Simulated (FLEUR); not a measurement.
# AlAu (Pm-3m) in FLEUR: a series of runs

One crystal, AlAu, is run at these levels: PBEsol; tasks: single point.

Everything below comes from runs of FLEUR MaX-R8.1 (later development tree). Logs are shortened: lines on timing, memory, paths and dates and some standing lists are left out, and cuts for length are marked.

**1. The structure**

It takes space group Pm-3m (No. 221, cubic). The conventional cell has a = 3.328 Å, b = 3.328 Å, c = 3.328 Å, α = 90.00°, β = 90.00°, γ = 90.00°. Around Au (site symmetry m-3m) lie 8 Al at 2.88 Å. Around Al (site symmetry m-3m) lie 8 Au at 2.88 Å.

The cell comes from a database or a generator and needn't be the stable form of this composition.

**2. Single point, PBEsol**

File inp.xml:

```xml
<?xml version="1.0" encoding="UTF-8" standalone="no"?>
<fleurInput fleurInputVersion="0.39">
   <comment>
      AlAu                                                                                                
   </comment>
   <calculationSetup>
      <cutoffs Kmax="4.64" Gmax="14.4" GmaxXC="14.4" numbands="0"/>
      <scfLoop itmax="60" minDistance="0.00001" maxIterBroyd="15" imix="Anderson" alpha="0.05" precondParam="0.0" spinf="2.0" sdNocoIR="T"/>
      <coreElectrons ctail="T" frcor="F" kcrel="0" coretail_lmax="0"/>
      <xcFunctional name="PBEs" relativisticCorrections="F"/>
      <magnetism jspins="1"/>
      <soc l_soc="F" theta="0.0" phi="0.0" spav="F"/>
      <expertModes spex="0" secvar="F"/>
      <geometryOptimization l_f="F" forcealpha="1.0" forcemix="BFGS" epsdisp="0.00001" epsforce="0.00001"/>
      <ldaU l_linMix="F" mixParam="0.05" spinf="1.0"/>
   </calculationSetup>
   <cell>
      <bzIntegration valenceElectrons="30.0" mode="hist" fermiSmearingEnergy="0.00183747">
         <kPointListSelection listName="default-1"/>
         <!-- k-points included here -->
         <xi:include xmlns:xi="http://www.w3.org/2001/XInclude" href="kpts.xml"> </xi:include>
      </bzIntegration>
      <!-- symmetry operations included here -->
      <xi:include xmlns:xi="http://www.w3.org/2001/XInclude" href="sym.xml"> </xi:include>
      <bulkLattice scale="1.0">
         <bravaisMatrix>
            <row-1>    6.2890297453959176     0.0000000000000000     0.0000000000000000</row-1>
            <row-2>    0.0000000000000000     6.2890297453959176     0.0000000000000000</row-2>
            <row-3>    0.0000000000000000     0.0000000000000000     6.2890297453959176</row-3>
         </bravaisMatrix>
      </bulkLattice>
   </cell>
   <atomSpecies>
      <species name="Gold (Au)" element="Au" atomicNumber="79">
         <mtSphere radius="2.39" gridPoints="879" logIncrement="0.015"/>
         <atomicCutoffs lmax="10" lnonsphr="10"/>
         <electronConfig flipSpins="F">
            <coreConfig>(1s1/2) (2s1/2) (2p1/2) (2p3/2) (3s1/2) (3p1/2) (3p3/2) (4s1/2) (3d3/2) (3d5/2) (4p1/2) (4p3/2) (4d3/2) (4d5/2) (4f5/2) (4f7/2)</coreConfig>
            <valenceConfig>(5s1/2) (5p1/2) (5p3/2) (6s1/2) (5d3/2) (5d5/2)</valenceConfig>
            <stateOccupation state="(6s1/2)" spinUp="0.500000" spinDown="0.500000"/>
         </electronConfig>
         <energyParameters s="6" p="6" d="5" f="5"/>
         <lo type="SCLO" l="0" n="5" eDeriv="0"/>
         <lo type="SCLO" l="1" n="5" eDeriv="0"/>
         <lo type="SCLO" l="1" n="5" eDeriv="1"/>
         <lo type="SCLO" l="2" n="5" eDeriv="2"/>
         <lo type="SCLO" l="3" n="5" eDeriv="2"/>
      </species>
      <species name="Aluminum (Al)" element="Al" atomicNumber="13">
         <mtSphere radius="2.11" gridPoints="781" logIncrement="0.015"/>
         <atomicCutoffs lmax="9" lnonsphr="9"/>
         <electronConfig flipSpins="F">
            <coreConfig>(1s1/2)</coreConfig>
            <valenceConfig>(2s1/2) (2p1/2) (2p3/2) (3s1/2) (3p1/2) (3p3/2)</valenceConfig>
            <stateOccupation state="(3p1/2)" spinUp="0.166667" spinDown="0.166667"/>
            <stateOccupation state="(3p3/2)" spinUp="0.333333" spinDown="0.333333"/>
         </electronConfig>
         <energyParameters s="3" p="3" d="3" f="4"/>
         <lo type="SCLO" l="0" n="2" eDeriv="0"/>
         <lo type="SCLO" l="1" n="2" eDeriv="0"/>
         <lo type="SCLO" l="2" n="3" eDeriv="2"/>
         <lo type="SCLO" l="3" n="4" eDeriv="2"/>
      </species>
   </atomSpecies>
   <atomGroups>
      <atomGroup species="Gold (Au)">
         <relPos label="                   1">1.000/2.000 1.000/2.000 1.000/2.000</relPos>
         <force calculate="T" relaxXYZ="TTT"/>
      </atomGroup>
      <atomGroup species="Aluminum (Al)">
         <relPos label="                   2">.0000000000 .0000000000 .0000000000</relPos>
         <force calculate="T" relaxXYZ="TTT"/>
      </atomGroup>
   </atomGroups>
   <output dos="F" band="F" slice="F">
      <checks vchk="F" cdinf="F"/>
      <bandDOS minEnergy="-.5*Htr" maxEnergy="0.5*Htr" sigma="0.015" storeEVData="T"/>
      <vacuumDOS vacdos="F" integ="F" star="F" nstars="0" locx1="0.0" locy1="0.0" locx2="0.0" locy2="0.0" nstm="0" tworkf="0.0"/>
      <unfoldingBand unfoldBand="F" supercellX="1" supercellY="1" supercellZ="1"/>
      <plotting iplot="0" polar="F">
         <plot TwoD="T" vec1="  1.0  0.0  0.0" vec2="  0.0  1.0  0.0" vec3="  0.0  0.0  1.0" zero="  0.0  0.0  0.0" file="plot"/>
      </plotting>
      <chargeDensitySlicing numkpt="0" minEigenval="0.0" maxEigenval="0.0" nnne="0" pallst="F"/>
      <specialOutput eonly="F"/>
      <moessbauerParams electricFieldGradient="T" isomerShift="T" coreHyperfine="T" valenceHyperfine="T"/>
      <magneticCircularDichroism mcd="F" energyLo="-10.0" energyUp="0.0"/>
   </output>
  <!-- We include the file relax.xml here to enable relaxations (see documentation) -->
  <xi:include xmlns:xi="http://www.w3.org/2001/XInclude" href="relax.xml"> <xi:fallback/> </xi:include>
</fleurInput>
```

File crystal.txt:

```
AlAu
&input cartesian=F /
3.3280112200  0.0000000000  0.0000000000
0.0000000000  3.3280112200  0.0000000000
0.0000000000  0.0000000000  3.3280112200
1.8897261246
1.0 1.0 1.0

2
79 0.5000000000  0.5000000000  0.5000000000
13 0.0000000000  0.0000000000  0.0000000000

&kpt div1=8 div2=8 div3=8 gamma=T /
```

Potentials or basis: all-electron, FLAPW.

Command:

```sh
$ inpgen -f crystal.txt -profile fastHighL
$ # inp.xml edited to the form shown
$ fleur_MPI
```

Standard output:

```text
Welcome to FLEUR        (www.flapw.de)
      MaX-Release 8.1          (www.max-centre.eu)

 ========== k-point set info ==========
 Selected k-point list: default-1
 k-point list type: mesh
 8 x 8 x 8
 Number of k points: 35

 ------------Calculation Setup---------------------------
 Number of MPI-tasks      :            1
 Number of PE/node        :            1
 Number of OMP-threads    :            1
 Most efficient MPI parallelization for:
           1           5           7          35
 Additional eigenvalue parallelization possible
 Number of basis functions:          511
 Approximate size of matrices (H+S) per k-point:         0.004 GB
 --------------------------------------------------------
 Iteration:     1   Distance:      15.07193698 me/bohr^3
 Iteration:     2   Distance:      12.83956887 me/bohr^3
 Iteration:     3   Distance:       5.56882534 me/bohr^3
 Iteration:     4   Distance:       4.28728085 me/bohr^3
 Iteration:     5   Distance:       1.72359266 me/bohr^3
 Iteration:     6   Distance:       0.31872846 me/bohr^3
 Iteration:     7   Distance:       0.15034572 me/bohr^3
 Iteration:     8   Distance:       0.08646245 me/bohr^3
 Iteration:     9   Distance:       0.05613441 me/bohr^3
 Iteration:    10   Distance:       0.01305317 me/bohr^3
 Iteration:    11   Distance:       0.00394708 me/bohr^3
 Iteration:    12   Distance:       0.00343715 me/bohr^3
 Iteration:    13   Distance:       0.00024941 me/bohr^3
 Iteration:    14   Distance:       0.00006264 me/bohr^3
 Iteration:    15   Distance:       0.00000616 me/bohr^3

 ********************************************************************
 Run finished successfully
 Stop message:
   all done
 ********************************************************************
```

out.xml (last iteration):

```text
<iteration numberForCurrentRun="   15" overallNumber="   15">
         <energyParameters units="Htr">
            <atomicEP atomType="1" spin="1" branch="6s" branchLowest="-3.54" branchHighest="1.65" value="0.1484687904"/>
            <atomicEP atomType="1" spin="1" branch="6p" branchLowest="-1.72" branchHighest="2.67" value="0.3207822466"/>
            <atomicEP atomType="1" spin="1" branch="5d" branchLowest="-11.51" branchHighest="0.45" value="0.1982481128"/>
            <atomicEP atomType="1" spin="1" branch="5f" branchLowest="-2.55" branchHighest="2.63" value="0.6150560216"/>
            <loAtomicEP atomType="1" spin="1" branch="5s" branchLowest="-26.32" branchHighest="-3.54" value="-3.5429647650"/>
            <loAtomicEP atomType="1" spin="1" branch="5p" branchLowest="-19.58" branchHighest="-1.72" value="-1.7988173595"/>
            <loAtomicEP atomType="1" spin="1" branch="5p" branchLowest="-19.58" branchHighest="-1.72" value="-1.7988173595"/>
            <loAtomicEP atomType="1" spin="1" branch="5d" branchLowest="-11.51" branchHighest="0.45" value="0.1808327319"/>
            <loAtomicEP atomType="1" spin="1" branch="5f" branchLowest="-2.55" branchHighest="2.63" value="0.6150486389"/>
            <atomicEP atomType="2" spin="1" branch="3s" branchLowest="-3.45" branchHighest="1.70" value="0.1058488237"/>
            <atomicEP atomType="2" spin="1" branch="3p" branchLowest="-2.04" branchHighest="2.13" value="0.2556662076"/>
            <atomicEP atomType="2" spin="1" branch="3d" branchLowest="-9.99" branchHighest="2.33" value="0.4291481697"/>
            <atomicEP atomType="2" spin="1" branch="4f" branchLowest="-9.99" branchHighest="4.52" value="0.5949900657"/>
            <loAtomicEP atomType="2" spin="1" branch="2s" branchLowest="-54.91" branchHighest="-3.45" value="-3.4566738976"/>
            <loAtomicEP atomType="2" spin="1" branch="2p" branchLowest="-9.99" branchHighest="-2.04" value="-2.0487295837"/>
            <loAtomicEP atomType="2" spin="1" branch="3d" branchLowest="-9.99" branchHighest="2.33" value="0.4291478335"/>
            <loAtomicEP atomType="2" spin="1" branch="4f" branchLowest="-9.99" branchHighest="4.52" value="0.5949926062"/>
         </energyParameters>
         <eigenvalues>
            <eigenvaluesAt spin="1" ikpt="1" k_x="0.00000000" k_y="0.00000000" k_z="0.00000000">
                      -3.5429637469       -3.4566598516       -2.0486063279       -2.0486063279       -2.0486063279
                      -1.7524629085       -1.7524629085       -1.7524629085       -0.0153916167        0.1511401083
                       0.1511401083        0.2093783476        0.2093783476        0.2093783476        0.4712292122
                       0.4712292122        0.4712292122        0.5763913474        0.6333246946        0.6333246946
                       0.9659931276        0.9659931276        0.9659931276        0.9689847926
            </eigenvaluesAt>
            <eigenvaluesAt spin="1" ikpt="2" k_x="0.00000000" k_y="0.00000000" k_z="0.12500000">
                      -3.5429618341       -3.4566595139       -2.0486136805       -2.0486056271       -2.0486056271
                      -1.7525671948       -1.7524557185       -1.7524557185       -0.0067215583        0.1526394991
                       0.1540711478        0.2047143097        0.2047143097        0.2098730671        0.4107562653
                       0.4842059865        0.4842059865        0.5997703814        0.6264847554        0.6872757987
                       0.8781313925        0.8781313925        0.9457480820        0.9480681458
            </eigenvaluesAt>
            <eigenvaluesAt spin="1" ikpt="3" k_x="0.00000000" k_y="0.00000000" k_z="0.25000000">
                      -3.5429571538       -3.4566586631       -2.0486317858       -2.0486035111       -2.0486035111
                      -1.7528187111       -1.7524379394       -1.7524379394        0.0184779408        0.1563622060
                       0.1586799166        0.1944519570        0.1944519570        0.2110812100        0.3283572102
                       0.5194867098        0.5194867098        0.6101512144        0.6177363546        0.7876525357
                       0.7876525357        0.7905607901        0.8652715576        0.9222064999
            </eigenvaluesAt>
            <eigenvaluesAt spin="1" ikpt="4" k_x="0.00000000" k_y="0.00000000" k_z="0.37500000">
                      -3.5429524734       -3.4566578232       -2.0486503833       -2.0486013387       -2.0486013387
[... 23 lines left out ...]
            <state n="3" l="1" j="0.5" energy="-113.2109191804" weight="1.0000000000"/>
[... 8 lines left out ...]
            <state n="4" l="3" j="2.5" energy="-2.6313716530" weight="3.0000000000"/>
            <state n="4" l="3" j="3.5" energy="-2.4911543909" weight="4.0000000000"/>
         </coreStates>
         <coreStates atomType="     2" atomicNumber=" 13" spin="1" kinEnergy="    158.8698527287" eigValSum="   -109.8108540280" lostElectrons=" 0.000000">
            <state n="1" l="0" j="0.5" energy="-54.9054270140" weight="1.0000000000"/>
         </coreStates>
         <allElectronCharges>
            <spinDependentCharge spin="1" total="92.0000000" interstitial="4.0237345" mtSpheres="87.9762655"/>
            <totalCharge value="91.9999999964"/>
         </allElectronCharges>
         <moessbauerParams unitsHFF="kG" unitsIS="e/bohr^3" unitsEFG="Htr/bohr^2">
            <coreIsomerShift atomType="1" isTotal="2311970.64516">
               <shell n="1" l="0" isomerShift="1915027.44102"/>
               <shell n="2" l="0" isomerShift="287151.43719"/>
               <shell n="2" l="1" isomerShift="20686.15980"/>
               <shell n="3" l="0" isomerShift="65729.47153"/>
               <shell n="3" l="1" isomerShift="5308.99075"/>
               <shell n="4" l="0" isomerShift="16736.37294"/>
               <shell n="3" l="2" isomerShift="0.00218"/>
               <shell n="4" l="1" isomerShift="1330.76916"/>
               <shell n="4" l="2" isomerShift="0.00058"/>
               <shell n="4" l="3" isomerShift="0.00000"/>
            </coreIsomerShift>
            <coreIsomerShift atomType="2" isTotal="1397.32522">
               <shell n="1" l="0" isomerShift="1397.32522"/>
            </coreIsomerShift>
            <isomerShift atomType="1" nucleusRadius="0.0001374" averageDensity="2315515.51546"/>
            <isomerShift atomType="2" nucleusRadius="0.0000708" averageDensity="1496.00660"/>
            <electricFieldGradient atomType="1" VXX="0.00000" VYY="0.00000" VZZ="0.00000" asymParam="0.00000">
            </electricFieldGradient>
            <electricFieldGradient atomType="2" VXX="0.00000" VYY="0.00000" VZZ="0.00000" asymParam="0.00000">
            </electricFieldGradient>
         </moessbauerParams>
         <totalEnergy                                    value="   -19285.0295199810" units="Htr">
            <sumOfEigenvalues                            value="   -11838.5596034208">
               <coreElectrons value="-11804.3925016781"/>
               <valenceElectrons value="-34.1671017427"/>
            </sumOfEigenvalues>
            <densityCoulombPotentialIntegral value="-33463.9586846908"/>
            <densityEffectivePotentialIntegral value="-33962.0577989661"/>
            <chargeDenXCDenIntegral value="-378.3009280901"/>
            <FockExchangeEnergyValence value="0.0000000000"/>
            <FockExchangeEnergyCore value="0.0000000000"/>
            <atomTypeDependentContributions atomType="1">
               <electronNucleiInteractionDifferentMTs value="23960.8999897727"/>
               <MadelungTerm value="-44.2429720224"/>
            </atomTypeDependentContributions>
            <atomTypeDependentContributions atomType="2">
               <electronNucleiInteractionDifferentMTs value="285.3607097520"/>
               <MadelungTerm value="-7.7437735436"/>
            </atomTypeDependentContributions>
            <tkbTimesEntropy value="0.0002841533"/>
            <freeEnergy value="-19285.0298041343"/>
            <extrapolationTo0K value="-19285.0296620576"/>
         </totalEnergy>
         <densityConvergence units="me/bohr^3">
            <chargeDensity spin="1" distance="0.0000061601"/>
         </densityConvergence>
      </iteration>
```

It took 54 s on 1 thread of Arm Neoverse V2, shared host; peak memory 0.07 GiB.

Results:

```
Free energy                                           : -524772.3948 eV
Band gap on the k mesh                                : none (metal or under the smearing width)
Valence electrons inside the program's atomic spheres : Au 17.07; Al 8.91 (radii Au 2.39, Al 2.11 bohr)
```

Levels at points of the mesh, in eV from the Fermi level:
| k point | band 11 | band 12 | band 13 | band 14 | band 15 | band 16 | band 17 | band 18 | band 19 | band 20 |
| --- | --- | --- | --- | --- | --- | --- | --- | --- | --- | --- |
| (0.00, 0.00, 0.00) | -5.85 | -4.27 | -4.27 | -4.27 | 2.86 | 2.86 | 2.86 | 5.72 | 7.27 | 7.27 |
| (0.00, 0.00, 0.50) | -5.56 | -5.02 | -5.02 | -4.18 | -3.06 | 6.02 | 7.19 | 7.19 | 7.35 | 7.35 |
| (0.00, 0.50, 0.50) | -4.83 | -4.83 | -3.56 | -2.95 | -2.95 | -1.22 | 0.38 | 6.82 | 10.52 | 10.52 |
| (0.50, 0.50, 0.50) | -6.34 | -3.52 | -3.52 | -0.61 | 1.23 | 1.23 | 1.23 | 1.78 | 3.33 | 3.33 |

Core levels (eV from the Fermi level):
| atom | levels |
| --- | --- |
| 1 Au | 1s1/2 -80627.5, 2s1/2 -14213.5, 2p1/2 -13629.1, 2p3/2 -11794.1, 3s1/2 -3353.1, 3p1/2 -3090.6, 3p3/2 -2685.7, 4s1/2 -726.2, 3d3/2 -2250.3, 3d5/2 -2163.3, 4p1/2 -614.4, 4p3/2 -517.2, 4d3/2 -334.3, 4d5/2 -316.2, 4f5/2 -81.6, 4f7/2 -77.8 |
| 2 Al | 1s1/2 -1504.0 |

The run has no spin-orbit coupling, so splittings on Au are missing.

**3. Single point, PBEsol**

This run uses another cell than the first one, of 17.59 Å³/atom, 0.955 times its volume.

inp.xml: that of step 2 with these lines changed.

```diff
@@ -26,5 +26,5 @@
          <bravaisMatrix>
-            <row-1>    6.2890297453959176     0.0000000000000000     0.0000000000000000</row-1>
-            <row-2>    0.0000000000000000     6.2890297453959176     0.0000000000000000</row-2>
-            <row-3>    0.0000000000000000     0.0000000000000000     6.2890297453959176</row-3>
+            <row-1>    6.1922600517201101     0.0000000000000000     0.0000000000000000</row-1>
+            <row-2>    0.0000000000000000     6.1922600517201101     0.0000000000000000</row-2>
+            <row-3>    0.0000000000000000     0.0000000000000000     6.1922600517201101</row-3>
          </bravaisMatrix>
@@ -34,3 +34,3 @@
       <species name="Gold (Au)" element="Au" atomicNumber="79">
-         <mtSphere radius="2.39" gridPoints="879" logIncrement="0.015"/>
+         <mtSphere radius="2.39" gridPoints="873" logIncrement="0.015"/>
          <atomicCutoffs lmax="10" lnonsphr="10"/>
@@ -49,3 +49,3 @@
       <species name="Aluminum (Al)" element="Al" atomicNumber="13">
-         <mtSphere radius="2.11" gridPoints="781" logIncrement="0.015"/>
+         <mtSphere radius="2.11" gridPoints="771" logIncrement="0.015"/>
          <atomicCutoffs lmax="9" lnonsphr="9"/>
```

File crystal.txt:

```
AlAu
&input cartesian=F /
3.2768029034  0.0000000000  0.0000000000
0.0000000000  3.2768029034  0.0000000000
0.0000000000  0.0000000000  3.2768029034
1.8897261246
1.0 1.0 1.0

2
79 0.5000000000  0.5000000000  0.5000000000
13 0.0000000000  0.0000000000  0.0000000000

&kpt div1=8 div2=8 div3=8 gamma=T /
```

Potentials or basis: all-electron, FLAPW.

Command:

```sh
$ inpgen -f crystal.txt -profile fastHighL
$ # inp.xml edited to the form shown
$ fleur_MPI
```

Run time: 57 s. Hardware: 1 thread of Arm Neoverse V2, shared host; peak memory 0.07 GiB.

The run converged. Its results:

```yaml
Free_energy: -524772.5059 eV
Band_gap_on_the_k_mesh: none (metal or under the smearing width)
Valence_electrons_inside_the_program's_atomic_spheres: Au 17.10; Al 8.93 (radii Au 2.39, Al 2.11 bohr)
```

Levels at points of the mesh, in eV from the Fermi level:
```tsv
k point	band 13	band 14	band 15	band 16	band 17	band 18
(0.00, 0.00, 0.00)	-4.50	-4.50	2.80	2.80	2.80	6.12
(0.00, 0.00, 0.50)	-5.32	-4.40	-3.20	5.86	7.19	7.19
(0.00, 0.50, 0.50)	-3.73	-3.24	-3.24	-1.28	0.51	6.95
(0.50, 0.50, 0.50)	-3.69	-0.56	1.04	1.04	1.04	1.89
```

Core levels (eV from the Fermi level):
```tsv
atom	levels
1 Au	1s1/2 -80627.7, 2s1/2 -14213.8, 2p1/2 -13629.3, 2p3/2 -11794.4, 3s1/2 -3353.3, 3p1/2 -3090.8, 3p3/2 -2686.0, 4s1/2 -726.5, 3d3/2 -2250.6, 3d5/2 -2163.6, 4p1/2 -614.6, 4p3/2 -517.4, 4d3/2 -334.6, 4d5/2 -316.5, 4f5/2 -81.8, 4f7/2 -78.0
2 Al	1s1/2 -1504.1
```

Spin-orbit coupling is left out, which matters for the levels of Au.

(Continued in part 2 of 2.)
